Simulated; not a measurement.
**Field gradients at the nuclei in MoH2Cl2O3**

The cell is a Materials Project structure (computed, not necessarily an observed phase), taken as it stands.

```
CELL_PARAMETERS angstrom
9.26397 0.00000 0.00000
0.00000 3.92988 0.00000
0.00000 0.00000 7.88999
ATOMIC_POSITIONS crystal
H 0.58489 0.84283 0.45264
H 0.41511 0.84283 0.45264
H 0.91511 0.15718 0.95264
H 0.08489 0.15718 0.95264
Mo 0.50000 0.66180 0.79493
Mo 0.00000 0.33820 0.29493
Cl 0.74642 0.74989 0.73617
Cl 0.25358 0.74989 0.73617
Cl 0.75358 0.25011 0.23617
Cl 0.24642 0.25011 0.23617
O 0.50000 0.72431 0.49561
O 0.00000 0.27569 0.99561
O 0.50000 0.69955 0.00979
O 0.00000 0.30045 0.50979
O 0.50000 0.21485 0.76484
O 0.00000 0.78515 0.26484
```

Sites (sets of like atoms) are named by element and the number of their first atom in this list.

All values are calculated (DFT, r2SCAN, plane waves and PAW, scalar-relativistic, 500 eV cutoff, Γ-centred 3×6×3 k-points, Fermi–Dirac smearing 0.02 eV), not measured.

V_zz is the principal component of the electric field gradient with the largest magnitude, η = (V_xx − V_yy)/V_zz and C_Q = eQV_zz/h. ν_Q = 3|C_Q|/[2I(2I − 1)].

²H: I = 1, Q = 2.858 mb; ⁹⁷Mo: I = 5/2, Q = 255.0 mb; Cl-37: I = 3/2, Q = -63.93 mb; ¹⁷O: I = 5/2, Q = -25.58 mb. Nuclear quadrupole moments: year-2017 set (Pyykkö).

```json
{"site": "H", "atoms (order as listed)": "1, 2, 3, 4", "first shell": "1 O at 0.97 Å", "C_Q (MHz)": "0.270", "η": "0.12", "ν_Q (MHz)": "0.405"}
{"site": "Mo", "atoms (order as listed)": "5, 6", "first shell": "3 O at 1.70–2.19 Å, 2 Cl at 2.36 Å; also 1 O at 2.37 Å", "C_Q (MHz)": "-40.8", "η": "0.98", "ν_Q (MHz)": "6.12"}
{"site": "Cl", "atoms (order as listed)": "7, 8, 9, 10", "first shell": "1 Mo at 2.36 Å", "C_Q (MHz)": "-23.4", "η": "0.06", "ν_Q (MHz)": "11.7"}
{"site": "O11", "atoms (order as listed)": "11, 12", "first shell": "2 H at 0.97 Å, angle 108°; also 1 Mo at 2.37 Å", "C_Q (MHz)": "9.31", "η": "0.72", "ν_Q (MHz)": "1.40"}
{"site": "O13", "atoms (order as listed)": "13, 14", "first shell": "1 Mo at 1.70 Å", "C_Q (MHz)": "-3.36", "η": "0.29", "ν_Q (MHz)": "0.504"}
{"site": "O15", "atoms (order as listed)": "15, 16", "first shell": "2 Mo at 1.77–2.19 Å, angle 166°", "C_Q (MHz)": "3.78", "η": "0.37", "ν_Q (MHz)": "0.567"}
```

At H V_zz points along its bond to O (within 1°). At Cl V_zz points along its bond to Mo (within 5°). At O11 V_zz stands upright on the plane of its two bonds (within 11°).

At this cell the principal stresses reach 5 GPa in size with r2SCAN, which can matter for small gradients. The largest force is 1.8 eV/Å, so the atoms aren't at the calculated equilibrium and relaxing them would move these values. Without spin–orbit coupling (the program notes it for Mo) the gradients can shift by some per cent, and by up to a factor of two, as the program warns. The lattice is static: at room temperature water may turn and average the couplings of its hydrogen. Where η is near 1 the sign of V_zz means little.

Time and hardware: the run behind this (16 atoms in its input) took 82 s (wall time) on one thread of Arm Neoverse V2. Launch command: `dft run input.yaml --threads 1 --pin off --max-ram 2560MiB --backend cpu --events-out ev --progress --plain --runs-dir out`. The host was shared, so the time is rough. The program was a development build.
